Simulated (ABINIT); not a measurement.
Here is an ABINIT 10.8.3 (patched build) calculation.

File run.abi:

```
# Datasets: one volume each
ndtset 7
getwfk -1
scalecart1 3*0.9795861087
scalecart2 3*0.9864848297
scalecart3 3*0.9932883884
scalecart4 3*1.0000000000
scalecart5 3*1.0066227096
scalecart6 3*1.0131594038
scalecart7 3*1.0196128224

# Pseudopotentials
pp_dirpath "./"
pseudos "Hf.GGA_PBE-JTH.xml, Pd.GGA_PBE-JTH.xml"

# Structure
acell 3*1.0
rprim
     6.2466492167     0.0000000000     0.0000000000
     0.0000000000     6.2466492167     0.0000000000
     0.0000000000     0.0000000000     6.2466492167
ntypat 2
znucl 72 46
natom 2
typat 1 2
xred
     0.0000000000     0.0000000000     0.0000000000
     0.5000000000     0.5000000000     0.5000000000

# Plane-wave basis
ecut 625.861884 eV
pawecutdg 45.0

# k points
kptopt 1
ngkpt 8 8 8
nshiftk 1
shiftk 0.0 0.0 0.0

# Exchange and correlation
ixc 15

# Bands and occupations
nband 19
occopt 3
tsmear 0.05 eV

# SCF cycle
nstep 100
tolvrs 1.0e-9

# Output
iomode 3
prtwf 1
prtden 0
prteig 0
prtebands 0
```

Potentials or basis: JTH PAW PBE v2.0.

Command:

```sh
$ abinit run.abi > log 2>&1
```

Q: Predict the equilibrium volume.

A: 18.86 Å³/atom.

Q: What does it give for the bulk modulus?

A: 142 GPa.

Q: Estimate the pressure derivative of the bulk modulus.

A: 4.2.

Energy against volume, from the lowest point:
```
volume (Å³/atom)  energy (meV/atom)
          16.976             100.24
          17.337              63.09
          17.699              35.31
          18.060              16.12
          18.421               4.62
          18.782               0.00
          19.143               1.74
```

Caveat: pressures at fixed basis lie under the slope of the energies; the PAW data sets were made with another functional, which shifts forces and pressure a little. The run has no spin-orbit coupling, so splittings on Hf are missing.

Run time: the RPBE equation of state behind this (2 atoms in its input) needed 6.3 min of wall time on one thread of Arm Neoverse V1. The host was shared with other jobs, which can slow a run.
